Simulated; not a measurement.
The system is MnBr2.

```
Br Mn
1.0
     3.82000    0.00000    0.00000
    -1.91000    3.30822    0.00000
     0.00000    0.00000    6.19000
Br Mn
2 1
Direct
  0.66667 0.33333 0.75000
  0.33333 0.66667 0.25000
  0.00000 0.00000 0.00000
```

Base run:

| Item | Value |
| --- | --- |
| Program | unnamed code |
| Functional | PBE |
| Potentials or basis | built-in PAW |
| Cutoff | 420 eV (not typed: the program's choice for these potentials) |
| k mesh | 7 × 7 × 4 |
| Occupations | fermi-dirac, width 0.05 eV |
| Spin | collinear spin, ferromagnetic start |
| Starting moments | [0.0, 0.0, 2.0] μB |
| Fixed moment | 2 μB |

Its results: pressure -5.4 GPa; site moments Br -0.04; Mn +1.97 μB; largest force 1.096 eV/Å.

Task: After a change of settings the same cell gave: pressure 1.2 GPa; site moments Br +0.11; Mn +4.42 μB; largest force 0.221 eV/Å. Which change was it?
A. fixed moment from 2 μB to 4 μB; moments at the start from [0.0, 0.0, 2.0] to [0.0, 0.0, 4.0]
B. fixed moment from 2 μB to 5 μB; moments at the start from [0.0, 0.0, 2.0] to [0.0, 0.0, 5.0]
C. fixed moment from 2 μB to 8 μB; moments at the start from [0.0, 0.0, 2.0] to [0.0, 0.0, 8.0]
D. fixed moment from 2 μB to 1 μB; moments at the start from [0.0, 0.0, 2.0] to [0.0, 0.0, 1.0]

Result: B.

Caveats: the cell's inner coordinates are idealised or old, which leaves forces on the atoms; this functional lacks dispersion, which binds the layers, so the pressure and a relaxed spacing across them are unreliable; the total moment is fixed, so each spin has its own Fermi level; the thresholds are loose for stress.

Run times: 7 timed runs behind this (PBE single point; inputs of 3 atoms) needed 3.2 to 4.2 s of wall time each (median 3.8 s), on 2 threads of Arm Neoverse V2. Launch command: `dft run input.yaml --threads 2 --pin off --max-ram 5632MiB --backend cpu --events-out ev --progress --plain --runs-dir out`. The hosts were shared, and the program was a development build.
